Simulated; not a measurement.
SnS:

```xyz
2
Lattice="0.0000 3.2651 3.2651 3.2651 0.0000 3.2651 3.2651 3.2651 0.0000" Properties=species:S:1:pos:R:3 pbc="T T T"
Sn    0.0000    0.0000    0.0000
S     1.6326    1.6326    1.6326
```

Measurements of this composition are mostly on another form, of space group No. 62.

* Program: an electronic-structure code
* Task: relaxation of cell and atoms
* Functional: revPBE
* Potentials or basis: all-electron LAPW, scalar-relativistic
* Basis error allowed: 0.001 eV/atom
* k mesh: 7 × 7 × 7
* Occupations: fermi-dirac, width 0.05 eV
* Spin: no spin polarisation

At the start: volume 34.81 Å³/atom.

**Question.** How do energy, volume and symmetry change on relaxing?

**Answer.** Over 4 steps the energy falls by 2.6 meV/atom and the volume is 35.74 Å³/atom (+2.7 %); space group F-43m (No. 216, to 0.05 Å).

The path:
| step | energy change (eV) | largest force (eV/Å) | volume (Å³) |
| --- | --- | --- | --- |
| 1 | 0.0000 | 0.0000 | 69.62 |
| 2 | -0.0049 | 0.0000 | 71.91 |
| 3 | -0.0051 | 0.0000 | 71.48 |
| 4 | -0.0051 | 0.0000 | 71.48 |

Final structure:
```yaml
crystal:
  lattice:
    - [0.00000, 3.29399, 3.29399]
    - [3.29399, 0.00000, 3.29399]
    - [3.29399, 3.29399, 0.00000]
  atoms:
    - { symbol: Sn, position: [0.00000, 0.00000, 0.00000] }
    - { symbol: S, position: [0.25000, 0.25000, 0.25000] }
```

Run time: the revPBE cell relaxation behind this (2 atoms in its input) took 13 s on one thread of Intel Xeon Platinum 8488C (Sapphire Rapids), with a peak memory of 0.32 GiB. Launch command: `dft run input.yaml --threads 1 --pin off --max-ram 3072MiB --backend cpu --events-out ev --progress --plain --runs-dir out`. The host was shared with other jobs. The program was a development build.
